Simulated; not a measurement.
**Two states of NiF2**

```
CELL_PARAMETERS angstrom
4.71248 0.00000 0.00000
0.00000 4.71248 0.00000
0.00000 0.00000 3.12523
ATOMIC_POSITIONS crystal
Ni 0.00000 0.00000 0.00000
Ni 0.50000 0.50000 0.50000
F 0.30356 0.30356 0.00000
F 0.19644 0.80356 0.50000
F 0.69644 0.69644 0.00000
F 0.80356 0.19644 0.50000
```

Single point with r2SCAN, with U_eff = 6.5 eV on Ni d (all-electron-ortho-atomic projectors). Cutoff 500 eV, PAW datasets, 4×4×6 (shifted by 0.5, 0.5, 0.5 steps) k mesh, gaussian filling (width 0.0197 eV).

State A: Ni1 up, Ni2 up (collinear spin). State B: Ni1 up, Ni2 down (collinear spin).

Task: Compare the two self-consistent states.

Result: State B is lower by 2.9 meV an atom at zero smearing.

| state | free energy (meV/atom) | largest moment in a small sphere (μB) | net moment (μB/cell) | gap on mesh (eV) | pressure (GPa) | largest force (eV/Å) |
| --- | --- | --- | --- | --- | --- | --- |
| A | 2.9 | 1.81 | 4.00 | 6.29 | -2.6 | 0.03 |
| B | 0.0 | 1.80 | 0.00 | 6.67 | -2.7 | 0.02 |

Origin: a database entry at a rescaled volume. Caveats: the mesh misses a band edge that the path finds; gaps of Fe, Co and Ni magnets come out low on these datasets; an odd or shifted mesh can miss the band edges, so this level's true gap may be smaller.

Time and hardware: of two timed runs behind this (inputs of 6 atoms), the shorter needed 53 s of wall time and the longer 63 s, on one thread (processor not recorded). The program was a development build.
